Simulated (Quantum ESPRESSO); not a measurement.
MoRu: equation of state with r2SCAN

Crystal: MoRu.

```
Ru Mo
1.0
     2.77741    0.00000    0.00000
    -1.38871    2.40531    0.00000
     0.00000    0.00000    4.46371
Ru Mo
1 1
Cartesian
  0.0000 1.6035 2.2319
  1.3887 0.8018 0.0000
```

The cell comes from a database or a generator and needn't be the stable form of this composition.

```
Program             : Quantum ESPRESSO 7.5
Task                : equation of state
Functional          : r2SCAN
Potentials or basis : SG15 PBE 1.2
Cutoff              : 952 eV
Density cutoff      : 3810 eV
k mesh              : 8 × 8 × 4
Occupations         : fermi-dirac, width 0.05 eV
Spin                : no spin polarisation
Symmetry            : off
Mixing beta         : 0.5
Most SCF iterations : 120
SCF threshold       : 1e-08 Ry
```

```yaml
Equilibrium_volume: 14.44 Å³/atom
Bulk_modulus_at_fixed_shape_and_positions: 301 GPa
Pressure_derivative_of_the_bulk_modulus: 4.4
```

Energy against volume, from the lowest point:
```
volume (Å³/atom)  energy (meV/atom)
          14.015              11.29
          14.314               0.00
          14.612               0.87
          14.910              12.60
          15.208              34.05
          15.506              64.20
          15.805             102.10
```

All runs of the series together: 13 min on 2 threads of Intel(R) Xeon(R) 6975P-C (Granite Rapids), with other jobs on the host.

Caveat: the k mesh is coarse; the potentials were made for another functional, which shifts forces and pressure; the cell was scaled at fixed shape and fractional positions, which overstates the stiffness of a crystal with free parameters, most of all of layers and chains.
